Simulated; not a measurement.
Input of a run:

File input.yaml:

```yaml
crystal:
  lattice:
    - [-2.69555, 2.69555, 5.38165]
    - [2.69555, -2.69555, 5.38165]
    - [2.69555, 2.69555, -5.38165]
  atoms:
    - { symbol: Sb, position: [0.0, 0.0, 0.0] }
    - { symbol: Cu, position: [0.5, 0.5, 0.0] }
    - { symbol: Cu, position: [0.75, 0.25, 0.5] }
    - { symbol: Cu, position: [0.25, 0.75, 0.5] }
    - { symbol: S, position: [0.87469, 0.38315, 0.0] }
    - { symbol: S, position: [0.12531, 0.12531, 0.50846] }
    - { symbol: S, position: [0.38315, 0.87469, 0.0] }
    - { symbol: S, position: [0.61685, 0.61685, 0.49154] }
hamiltonian:
  xc: pbe
  pseudopotentials: { kind: paw }
kpoints:
  mp_grid: { grid: [5, 5, 5] }
scf:
  occupations: { method: fermi_dirac, width: 0.05 }
output:
  forces: true
  stress: true
  eigenvalues: true
```

Potentials or basis: built-in PAW.

Run with:

```bash
$ dft run input.yaml --threads 4 --pin off --max-ram 11264MiB --backend cpu --events-out ev --progress --plain --runs-dir out
```

Problem. What does it give for the pressure?

Solution. 2.3 GPa.

Problem. Estimate the largest force.

Solution. 0.817 eV/Å.

Forces on the atoms (eV/Å):
```
Sb   0.000  0.000  0.000
Cu   0.000  0.000  0.000
Cu   0.000  0.000  0.000
Cu   0.000  0.000  0.000
S    0.481 -0.481  0.452
S    0.481  0.481 -0.452
S   -0.481  0.481  0.452
S   -0.481 -0.481 -0.452
```

Caveat: the run has no spin polarisation. The run has no spin-orbit coupling, so splittings on Sb are missing.

The PBE single point behind this (8 atoms in its input) needed 4.3 s (wall time) on 4 threads of Arm Neoverse V2, with a peak memory of 0.54 GiB. The host was shared, so the time is rough. The program was a development build.
